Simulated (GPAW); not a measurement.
Wanted: an ASE script for a GPAW 26.7.0 run.

| Item | Value |
| --- | --- |
| Task | relaxation of cell and atoms |
| Functional | AM05 |
| Potentials or basis | PAW data sets generated in the run's folder for this functional |
| Cutoff | 800 eV |
| Basis | pw |
| k mesh | 7 × 7 × 2 |
| Occupations | fermi-dirac, width 0.05 eV |
| Spin | no spin polarisation |
| Maxiter | 150 |
| Optimizer | BFGS |
| Fmax | 0.05 eV/Å |
| Max steps | 40 |
| Convergence | density=1e-06 energy=1e-06 eigenstates=1e-10 |

C:

```
CELL_PARAMETERS angstrom
2.52210 0.00000 0.00000
-1.26105 2.18420 0.00000
0.00000 0.00000 8.23710
ATOMIC_POSITIONS crystal
C 0.66667 0.33333 0.84375
C 0.33333 0.66667 0.34375
C 0.66667 0.33333 0.65625
C 0.33333 0.66667 0.15625
C 0.00000 0.00000 0.90625
C 0.00000 0.00000 0.40625
C 0.00000 0.00000 0.59375
C 0.00000 0.00000 0.09375
```

This is a hexagonal form of diamond, not graphite.

These files were run (other wordings do the same):

run.py

```python
from ase import Atoms
from ase.filters import FrechetCellFilter
from ase.io import write
from ase.optimize import BFGS
from gpaw import GPAW, PW, setup_paths

setup_paths.insert(0, '.')

atoms = Atoms(['C', 'C', 'C', 'C', 'C', 'C', 'C', 'C'],
              cell=[[2.5221, 0.0, 0.0],
                    [-1.26105, 2.1842026709, 0.0],
                    [0.0, 0.0, 8.2371]],
              scaled_positions=[[0.6666666667, 0.3333333333, 0.84375],
                                [0.3333333333, 0.6666666667, 0.34375],
                                [0.6666666667, 0.3333333333, 0.65625],
                                [0.3333333333, 0.6666666667, 0.15625],
                                [0.0, 0.0, 0.90625],
                                [0.0, 0.0, 0.40625],
                                [0.0, 0.0, 0.59375],
                                [0.0, 0.0, 0.09375]],
              pbc=True)

calc = GPAW(mode=PW(800),
            xc='AM05',
            kpts={'size': (7, 7, 2), 'gamma': True},
            occupations={'name': 'fermi-dirac', 'width': 0.05},
            nbands=32,
            convergence={'density': 1e-06, 'energy': 1e-06, 'eigenstates': 1e-10},
            maxiter=150,
            txt='gpaw.txt')
atoms.calc = calc
opt = BFGS(FrechetCellFilter(atoms), trajectory='relax.traj', logfile='-')
done = opt.run(fmax=0.05, steps=40)
calc.write('gs.gpw')
write('result.traj', atoms)
print('Converged:', done)
print('Cell:', atoms.cell.cellpar().round(4))
print('Volume:', round(atoms.get_volume(), 4))
print(atoms.get_scaled_positions().round(5))
```

Potentials or basis: PAW data sets generated in the run's folder for this functional, pw.

Run with:

```bash
$ gpaw-setup -f AM05 C
$ OMP_NUM_THREADS=1 python run.py
```

Results of the run:

The relaxed volume is 5.59 Å³/atom, the relaxed cell is a = 2.502 Å, b = 2.502 Å, c = 8.250 Å, α = 90.00°, β = 90.00°, γ = 120.00° and the space group after relaxing (to 0.05 Å) is P6_3/mmc (No. 194). The energy gained by relaxing is 3.5 meV/atom. The ionic steps are 7, the pressure after relaxing is 0.2 GPa and the largest force after relaxing is 0.010 eV/Å. The band gap on the k mesh is 4.46 eV, indirect (least direct gap 5.26 eV).

Caveat: the k mesh is coarse; the real-space grid changes only in steps as the cell moves; an odd mesh through Γ misses points on the zone boundary, where band edges often lie.

Wall time 3 min on 1 thread of Arm Neoverse V1, on a shared host, peak memory 0.26 GiB.
